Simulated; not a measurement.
**YbH2: input and output of an SCF run**

The cell (12 atoms) is YbH2 as an experimental structure (space group Pnma). Source: COD entry 2020134, which need not be the ambient phase.

Level of theory: development build ahead of 0.2.0, DFT, r2SCAN, PAW, plane waves, scalar-relativistic.

Input:

```yaml
crystal:
  lattice:
    - [5.875, 0.0, 0.0]
    - [0.0, 3.565, 0.0]
    - [0.0, 0.0, 6.781]
  atoms:
    - { symbol: H, position: [0.979, 0.25, 0.675] }
    - { symbol: H, position: [0.521, 0.75, 0.175] }
    - { symbol: H, position: [0.479, 0.25, 0.825] }
    - { symbol: H, position: [0.021, 0.75, 0.325] }
    - { symbol: H, position: [0.358, 0.25, 0.433] }
    - { symbol: H, position: [0.142, 0.75, 0.933] }
    - { symbol: H, position: [0.858, 0.25, 0.067] }
    - { symbol: H, position: [0.642, 0.75, 0.567] }
    - { symbol: Yb, position: [0.243, 0.25, 0.111], spin: 1.5 }
    - { symbol: Yb, position: [0.257, 0.75, 0.611], spin: 1.5 }
    - { symbol: Yb, position: [0.743, 0.25, 0.389], spin: 1.5 }
    - { symbol: Yb, position: [0.757, 0.75, 0.889], spin: 1.5 }
magnetization:
  spin_polarized: true
hamiltonian:
  xc: r2scan
  pseudopotentials: { kind: paw }
basis:
  ecutwfc: 500
kpoints:
  mp_grid: { grid: [2, 4, 2] }
scf:
  occupations: { method: gaussian, width: 0.1 }
  lower_state_search: "off"
output:
  forces: true
  stress: true
```

The run was started with:
```sh
dft run input.yaml --threads 4 --pin off --max-ram 9216MiB --backend cpu --events-out ev --progress --plain --runs-dir out
```

Output (shortened):

```
Pseudopotentials: kind: paw
Pseudopotential: H, paw, valence charge 1, recommended cutoff 500 eV (meta_gga), H.paw
Pseudopotential: Yb, paw, valence charge 24, recommended cutoff 500 eV (meta_gga), Yb.paw
Functional definition: r2SCAN
Crystal: 12 atoms, lattice volume = 142.024 Å³
Basis set: ecut = 500 eV, 3621 PW (Γ), exchange–correlation on 180×108×200 points (64 copies of the dense FFT grid, shifted against one another)
Bands: 67, of which v1, the nominal top of the filled ones, is band 52 counted from 1 (51 counted from 0)
Symmetry: 8 space group operations
Space group: Pnma (ITA 62), of the structure as read, at distance tolerance 5.2e-5 Å
Magnetic group: BNS 62.441 (UNI 539), of the structure as read, at distance tolerance 5.2e-5 Å
k-points: 12 of 16
Non-local potential: H, projectors of the file, l = 0: 2, l = 1: 1
Non-local potential: Yb, projectors of the file, l = 0: 3, l = 1: 2, l = 2: 2, l = 3: 3
PAW frozen core: Yb, regenerated for the run's functional (the file was generated under x = pbe(κ = 0.804, μ = 0.2195149727645171), c = pbe(β = 0.06672455060314922))
Initial density: superposition of atomic densities (chi_scale 0.1, normalization cell)
Starting moments: Σ|m| = 6 μB on 4 of 12 sites
Initial wavefunctions: pseudopotential atomic-orbital guess
Functional: x = r2scan, c = r2scan; τ floored in thin density (d = 2e-4 eV/Å³)
SCF iter   1: F=-55358.097003 eV  HF=-55358.572750 eV  |F-HF|=4.76e-1  |Δ(HF+E_count)|=         —  Δρ=7.68e-2 (↑7.67e-2 ↓7.68e-2)  dr2=5.46e0  dr2_τ=6.97e-2  dr2_m=6.36e0  M=0.681 μB ∫|m|=1.091 μB  β_m=0.30  ethr=3.10e-3  ⟨swp⟩=6.1  Hψ=5856  notcnv=0  defer=3
preconditioner: auto → Resta (q_TF=auto, 2.590 Å⁻¹)  ε∞=8.7  [insulator: Δε(μ)=0.299 eV  Ē_g=10.973 eV  σ=0.100 eV  W_gap=0.63  n_scr=42 (ndim 8)  ℏωp=30.5 eV  f_vac=0.000  D(μ)=12.95/eV (n_scr^D=154)  ε∞_Penn≈8.7]
spin=Collinear: Resta preconditioning applied to the charge; magnetization (m = ρ↑ − ρ↓) channel mixes plain (no charge-response kernel on spin).
SCF iter   2: F=-55358.468826 eV  HF=-55358.954041 eV  |F-HF|=4.85e-1  |Δ(HF+E_count)|=   3.81e-1  Δρ=6.00e-2 (↑6.00e-2 ↓5.59e-2)  dr2=3.42e0  dr2_τ=4.07e-2  dr2_m=3.60e0  M=0.448 μB ∫|m|=0.942 μB  β_m=0.30  ethr=3.10e-3  ⟨swp⟩=2.2  Hψ=2135  notcnv=0  defer=196  κ⁻¹=1.0e0(r=1)
preconditioner: auto → Kerker (q_TF=auto, 2.590 Å⁻¹)  [metal: Δε(μ)=0.021 eV  Ē_g=10.873 eV  σ=0.100 eV  W_gap=0.11  n_scr=42 (ndim 8)  ℏωp=30.5 eV  f_vac=0.000  D(μ)=9.97/eV (n_scr^D=104)]
spin=Collinear: Kerker preconditioning applied to the charge; magnetization (m = ρ↑ − ρ↓) channel mixes plain (no charge-response kernel on spin).
SCF iter   3: F=-55357.164268 eV  HF=-55359.062311 eV  |F-HF|=1.90e0  |Δ(HF+E_count)|=   1.08e-1  Δρ=6.62e-2 (↑3.02e-2 ↓6.62e-2)  dr2=1.67e0  dr2_τ=1.80e-2  dr2_m=2.93e0  M=0.000 μB ∫|m|=0.386 μB  β_m=0.30  ethr=3.10e-3  ⟨swp⟩=3.1  Hψ=2688  notcnv=0  defer=196  κ⁻¹=3.2e-2(r=2)
SCF iter   4: F=-55358.736223 eV  HF=-55359.021060 eV  |F-HF|=2.85e-1  |Δ(HF+E_count)|=   4.13e-2  Δρ=4.42e-2 (↑2.33e-2 ↓4.42e-2)  dr2=6.33e-1  dr2_τ=1.72e-2  dr2_m=1.42e0  M=0.000 μB ∫|m|=0.382 μB  β_m=0.30  ethr=1.60e-3  ⟨swp⟩=3.0  Hψ=2786  notcnv=0  defer=214  κ⁻¹=1.8e-4(r=3)
SCF iter   5: F=-55359.210729 eV  HF=-55359.130470 eV  |F-HF|=8.03e-2  |Δ(HF+E_count)|=   1.09e-1  Δρ=2.43e-2 (↑2.43e-2 ↓2.19e-2)  dr2=5.66e-2  dr2_τ=7.24e-3  dr2_m=6.84e-1  M=0.000 μB ∫|m|=0.399 μB  β_m=0.30  ethr=6.09e-4  ⟨swp⟩=3.0  Hψ=2631  notcnv=0  defer=214  κ⁻¹=4.5e-5(r=4)
SCF iter   6: F=-55359.242039 eV  HF=-55359.185620 eV  |F-HF|=5.64e-2  |Δ(HF+E_count)|=   5.52e-2  Δρ=1.74e-2 (↑1.69e-2 ↓1.74e-2)  dr2=8.07e-3  dr2_τ=2.99e-3  dr2_m=3.81e-1  M=0.000 μB ∫|m|=0.301 μB  β_m=0.30  ethr=5.44e-5  ⟨swp⟩=2.0  Hψ=2964  notcnv=0  defer=206  κ⁻¹=4.0e-5(r=5)
SCF iter   7: F=-55359.244853 eV  HF=-55359.227183 eV  |F-HF|=1.77e-2  |Δ(HF+E_count)|=   4.16e-2  Δρ=1.40e-2 (↑1.40e-2 ↓1.08e-2)  dr2=1.33e-2  dr2_τ=1.70e-3  dr2_m=1.98e-1  M=0.000 μB ∫|m|=0.266 μB  β_m=0.30  ethr=7.76e-6  ⟨swp⟩=2.0  Hψ=2821  notcnv=0  defer=206  κ⁻¹=2.6e-6(r=6)
SCF iter   8: F=-55359.234350 eV  HF=-55359.242336 eV  |F-HF|=7.99e-3  |Δ(HF+E_count)|=   1.52e-2  Δρ=1.13e-2 (↑1.13e-2 ↓6.95e-3)  dr2=2.34e-2  dr2_τ=9.17e-4  dr2_m=1.08e-1  M=0.000 μB ∫|m|=0.224 μB  β_m=0.30  ethr=7.76e-6  ⟨swp⟩=2.0  Hψ=2290  notcnv=0  defer=206  κ⁻¹=1.8e-6(r=7)
SCF iter   9: F=-55359.254369 eV  HF=-55359.246628 eV  |F-HF|=7.74e-3  |Δ(HF+E_count)|=   4.29e-3  Δρ=7.19e-3 (↑6.68e-3 ↓7.19e-3)  dr2=3.59e-4  dr2_τ=5.37e-4  dr2_m=6.25e-2  M=0.000 μB ∫|m|=0.173 μB  β_m=0.30  ethr=7.76e-6  ⟨swp⟩=2.0  Hψ=2856  notcnv=0  defer=206
Mixer restart at iter 9: flushing history
spin-set hold released at iteration 9 (site moments contracting): the magnetisation degrees of freedom join the quasi-Newton model from the next iteration; the mixer history was flushed
SCF iter  10: F=-55359.254868 eV  HF=-55359.251174 eV  |F-HF|=3.69e-3  |Δ(HF+E_count)|=   4.55e-3  Δρ=5.47e-3 (↑5.47e-3 ↓4.84e-3)  dr2=5.51e-4  dr2_τ=2.88e-4  dr2_m=3.45e-2  M=0.000 μB ∫|m|=0.146 μB  β_m=0.30  ethr=3.45e-7  ⟨swp⟩=2.5  Hψ=3035  notcnv=0  defer=206  κ⁻¹=1.0e0(r=1)
SCF iter  11: F=-55359.233820 eV  HF=-55359.259279 eV  |F-HF|=2.55e-2  |Δ(HF+E_count)|=   8.11e-3  Δρ=3.23e-3 (↑3.96e-4 ↓3.23e-3)  dr2=1.41e-2  dr2_τ=6.89e-5  dr2_m=2.75e-3  M=0.000 μB ∫|m|=0.068 μB  β_m=0.30  ethr=3.45e-7  ⟨swp⟩=3.0  Hψ=3413  notcnv=0  defer=206  κ⁻¹=1.4e-1(r=2)
SCF iter  12: F=-55359.256743 eV  HF=-55359.256865 eV  |F-HF|=1.23e-4  |Δ(HF+E_count)|=   2.41e-3  Δρ=5.12e-4 (↑2.26e-4 ↓5.12e-4)  dr2=4.06e-4  dr2_τ=6.61e-7  dr2_m=9.49e-5  M=-0.000 μB ∫|m|=0.048 μB  β_m=0.30  ethr=3.45e-7  ⟨swp⟩=3.0  Hψ=3430  notcnv=0  defer=206  κ⁻¹=4.3e-4(r=3)
SCF iter  13: F=-55359.256919 eV  HF=-55359.257029 eV  |F-HF|=1.09e-4  |Δ(HF+E_count)|=   1.63e-4  Δρ=3.34e-4 (↑1.99e-4 ↓3.34e-4)  dr2=2.35e-4  dr2_τ=3.91e-7  dr2_m=3.91e-5  M=-0.000 μB ∫|m|=0.036 μB  β_m=0.30  ethr=3.45e-7  ⟨swp⟩=1.3  Hψ=1756  notcnv=0  defer=206  κ⁻¹=1.4e-4(r=4)
SCF iter  14: F=-55359.257212 eV  HF=-55359.257194 eV  |F-HF|=1.77e-5  |Δ(HF+E_count)|=   1.65e-4  Δρ=9.61e-5 (↑9.61e-5 ↓6.56e-5)  dr2=9.48e-6  dr2_τ=5.80e-8  dr2_m=4.29e-6  M=-0.000 μB ∫|m|=0.011 μB  β_m=0.30  ethr=2.26e-7  ⟨swp⟩=2.0  Hψ=2567  notcnv=0  defer=206  κ⁻¹=3.4e-6(r=5)
SCF iter  15: F=-55359.257188 eV  HF=-55359.257228 eV  |F-HF|=3.92e-5  |Δ(HF+E_count)|=   3.36e-5  Δρ=1.27e-4 (↑8.53e-5 ↓1.27e-4)  dr2=4.34e-5  dr2_τ=5.72e-8  dr2_m=1.58e-6  M=-0.000 μB ∫|m|=0.004 μB  β_m=0.30  ethr=9.11e-9  ⟨swp⟩=2.0  Hψ=2650  notcnv=0  defer=206  κ⁻¹=2.0e-6(r=6)
SCF iter  16: F=-55359.257203 eV  HF=-55359.257230 eV  |F-HF|=2.62e-5  |Δ(HF+E_count)|=   2.17e-6  Δρ=7.02e-5 (↑7.02e-5 ↓6.91e-5)  dr2=2.39e-5  dr2_τ=1.64e-8  dr2_m=1.19e-7  M=-0.000 μB ∫|m|=0.002 μB  β_m=0.30  ethr=9.11e-9  ⟨swp⟩=2.0  Hψ=2266  notcnv=0  defer=206  κ⁻¹=9.5e-7(r=7)
SCF iter  17: F=-55359.257224 eV  HF=-55359.257226 eV  |F-HF|=2.24e-6  |Δ(HF+E_count)|=   3.25e-6  Δρ=2.14e-5 (↑2.14e-5 ↓1.73e-5)  dr2=1.98e-6  dr2_τ=1.72e-9  dr2_m=7.56e-8  M=-0.000 μB ∫|m|=0.001 μB  β_m=0.30  ethr=9.11e-9  ⟨swp⟩=2.8  Hψ=2638  notcnv=0  defer=206  κ⁻¹=5.6e-7(r=8)
SCF iter  18: F=-55359.257213 eV  HF=-55359.257229 eV  |F-HF|=1.58e-5  |Δ(HF+E_count)|=   2.66e-6  Δρ=6.27e-5 (↑5.72e-5 ↓6.27e-5)  dr2=1.57e-5  dr2_τ=7.90e-9  dr2_m=1.84e-8  M=-0.000 μB ∫|m|=0.001 μB  β_m=0.30  ethr=1.90e-9  ⟨swp⟩=2.0  Hψ=2650  notcnv=0  defer=206  κ⁻¹=1.5e-7(r=8)
SCF iter  19: F=-55359.257226 eV  HF=-55359.257227 eV  |F-HF|=1.16e-6  |Δ(HF+E_count)|=   2.04e-6  Δρ=1.83e-5 (↑1.62e-5 ↓1.83e-5)  dr2=1.23e-6  dr2_τ=1.40e-9  dr2_m=6.64e-9  M=-0.000 μB ∫|m|=0.000 μB  β_m=0.30  ethr=1.90e-9  ⟨swp⟩=2.0  Hψ=2614  notcnv=0  defer=206  κ⁻¹=3.9e-7(r=8)
iter 20 did not close the SCF: its close was put off for a magnetic moment that had not settled (scf_convergence_deferred on its scf_iter line)
SCF iter  20: F=-55359.257227 eV  HF=-55359.257227 eV  |F-HF|=4.68e-8  |Δ(HF+E_count)|=   1.24e-7  Δρ=3.55e-6 (↑3.55e-6 ↓2.80e-6)  dr2=4.66e-8  dr2_τ=3.27e-11  dr2_m=9.25e-10  M=-0.000 μB ∫|m|=0.000 μB  β_m=0.30  ethr=9.62e-11  ⟨swp⟩=3.1  Hψ=6331  notcnv=0  κ⁻¹=8.9e-7(r=8)
iter 21 did not close the SCF: its close was put off for a magnetic moment that had not settled (scf_convergence_deferred on its scf_iter line)
SCF iter  21: F=-55359.257227 eV  HF=-55359.257227 eV  |F-HF|=6.89e-8  |Δ(HF+E_count)|=   5.64e-9  Δρ=3.88e-6 (↑3.48e-6 ↓3.88e-6)  dr2=6.31e-8  dr2_τ=4.38e-11  dr2_m=3.59e-10  M=0.000 μB ∫|m|=0.000 μB  β_m=0.30  ethr=4.48e-11  ⟨swp⟩=2.4  Hψ=4491  notcnv=0  κ⁻¹=2.8e-7(r=8)
SCF iter  22: F=-55359.257227 eV  HF=-55359.257227 eV  |F-HF|=2.91e-11  |Δ(HF+E_count)|=   8.08e-9  Δρ=2.92e-7 (↑2.70e-7 ↓2.92e-7)  dr2=2.05e-10  dr2_τ=4.77e-12  dr2_m=5.65e-11  M=0.000 μB ∫|m|=0.000 μB  ethr=4.48e-11  ⟨swp⟩=2.2  Hψ=5731  notcnv=0
WARN: the starting moments were not kept: the SCF closed with an absolute magnetisation of 3.6e-5 μB, where they sum to 6 μB in size (4 sites). That is at most 0.1 of that sum. Measured as dr2_m measures the in/out step, that magnetisation stands 1.1e-10 eV from none, at or under the dr2_threshold of 1.0e-7 eV: it is no larger than a step whose dr2_m would equal this threshold. The system may hold no moment; this SCF shows only that its start led to no more than that. [...]
SCF 1 converged in 22 iterations: F = -55359.257227 eV  dr2 = 2.05e-10
  greatest PAW one-centre occupation: 0.996 electrons in one spin orbital (limit 2), on the Yb atom at site 10 (counted from 0), in its partial waves of l = 0
this state was not tested for a lower state beside it, because the mixer in use, unlike msr1, does not test its closes by its own steps (another_mixer; see scf.mixing.algorithm and scf.lower_state_search)
SCF converged after 22 iterations
Magnetization: 0.0000 μB (52.0000 up, 52.0000 down)
Absolute magnetization: 0.0000 μB (∫|ρ↑−ρ↓|, with the PAW one-centre terms)
Spin contamination: 0.0000 ħ² per cell (⟨S²⟩ above its minimum at these occupations)
Per-site moments (μB) at R_I (Å): [(-5.5153e-7, 0.9834), (-5.5153e-7, 0.9834), (-5.5153e-7, 0.9834), (-5.5153e-7, 0.9834), (-3.0066e-7, 0.9211), (-3.0066e-7, 0.9211), (-3.0066e-7, 0.9211), (-3.0066e-7, 0.9211), (-2.4330e-6, 0.9211), (-2.4330e-6, 0.9211), (-2.4330e-6, 0.9211), (-2.4330e-6, 0.9211)]
Free energy (F): -55359.257227 eV
Harris-Foulkes:  -55359.257227 eV  (|F-HF|=2.91e-11)
Internal energy: -55359.257227 eV  (E = F + TS)
E sigma→0 (E₀):  -55359.257227 eV
Entropy (-TS):   -0.000000 eV (-0.000 meV/atom)
Fermi energy:    11.984690 eV
--- Per-component energies (eV) ---
  E_band       = 97.421975
  E_kinetic    = 1536.141749
  E_local      = -24461.727778  (includes V_loc(G=0)·N_el)
  E_nonlocal   = 2194.697134
  E_hartree    = 10660.624279
  E_xc         = -720.487248
  E_vxc        = -1022.741422  (∫ρ·V_xc dr)
  E_paw        = -29460.859884  (= ΣΔE_a)
  E_vpaw       = 469.601380  (= ΣTr[D̂ρ^β])
  E_aug_tail   = -0.003483  (compensation charges beyond the density's cutoff)
  E_vtau       = 60.207125  (kinetic-family band-sum trace: ∫τ·v_τ [+ j·A + Jᵃ·Aᵃ] dr)
  E_ewald      = -15111.038821
  E_core_change = 3.396825  (= ΣΔE_core)
  E_smearing   = -0.000000  (= −TS)
  E_closure    = -0.000000  (closes the sum)
  Σ components = -55359.257227   (vs F -55359.257227, Δ=0.00e0)
--- Forces (eV/Å), atoms counted from 1 ---
  atom   1  H     -0.09479650     0.00000000    -0.00832845
  atom   2  H      0.09479650     0.00000000    -0.00832845
  atom   3  H     -0.09479650     0.00000000     0.00832845
  atom   4  H      0.09479650     0.00000000     0.00832845
  atom   5  H     -0.01015865     0.00000000    -0.11996409
  atom   6  H      0.01015865    -0.00000000    -0.11996409
  atom   7  H     -0.01015865     0.00000000     0.11996409
  atom   8  H      0.01015865     0.00000000     0.11996409
  atom   9  Yb    -0.06233315     0.00000000     0.03824605
  atom  10  Yb     0.06233315     0.00000000     0.03824605
  atom  11  Yb    -0.06233315     0.00000000    -0.03824605
  atom  12  Yb     0.06233315     0.00000000    -0.03824605
  max |Σ_I F_I| component: 4.16e-17 eV/Å
--- Stress (GPa, compression-positive) ---
       -3.710286       0.000000       0.000000
        0.000000      -3.658458       0.000000
        0.000000       0.000000      -4.292715
  P = ⅓ Tr σ = -3.8872 GPa (-38.872 kbar)
```

Gaps of semilocal functionals run low against measured ones. The program warns that the starting moments weren't kept.

The run took 14 s on 4 threads of Intel(R) Xeon(R) 6975P-C (Granite Rapids), with other jobs on the host, peak memory 0.98 GiB.
